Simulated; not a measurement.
A crystal relaxed with r2SCAN has space group Pnma (No. 62) and a = 9.163 Å, b = 4.055 Å, c = 15.029 Å.

```csv
atom,site,x,y,z
Xx,4c,0.0640,0.7500,0.6748
Zr,4c,0.1642,0.2500,0.9410
Se,4c,0.3313,0.7500,0.0061
Se,4c,0.0228,0.2500,0.1050
Se,4c,0.2847,0.2500,0.7862
```

With r2SCAN the gap is 0.65 eV and direct, at Γ. The HSE06 gap is direct at Γ: 1.01 eV. Meshes: r2SCAN 4×6×2, HSE06 2×4×2. r2SCAN's ε∞ is 7.2, 9.2 and 7.2 along x, y and z.

**Question.** Which element is Xx?
A. Ca
B. Ba
C. Be
D. Sr

**Answer.** B. Xx is Ba: BaZrSe3 (Pnma) from a database of computed structures. Ba is surrounded by 9 Se at 3.32–3.93 Å; Zr is surrounded by 6 Se at 2.58–2.78 Å; Se is surrounded by 2 Zr at 2.72 Å and 3 Ba at 3.39–3.46 Å; Se is surrounded by 3 Zr at 2.74–2.78 Å and 2 Ba at 3.40–3.93 Å; Se is surrounded by 1 Zr at 2.58 Å and 4 Ba at 3.32 Å.

The values are computed, spin-unpolarised, and not measurements.

The runs are scalar-relativistic, without spin-orbit coupling.

The meshes of the hybrids are coarse, so their gaps aren't converged to the digits shown.

For a response run the program warns that the ground state's bands aren't all converged, so ε∞ carries an extra error.

Cost: 7 timed runs behind this (inputs of 20 atoms) took 15 s to 6 min of wall time each (median 27 s), on one NVIDIA H100 GPU, with 2 threads of AMD EPYC 7R13 (Zen 3). Among them: r2SCAN single point, 16 s; r2SCAN relaxation, 27 s; HSE06 single point, 4.9 min. This isn't a like-for-like benchmark. The hosts were shared, and the program was a development build.
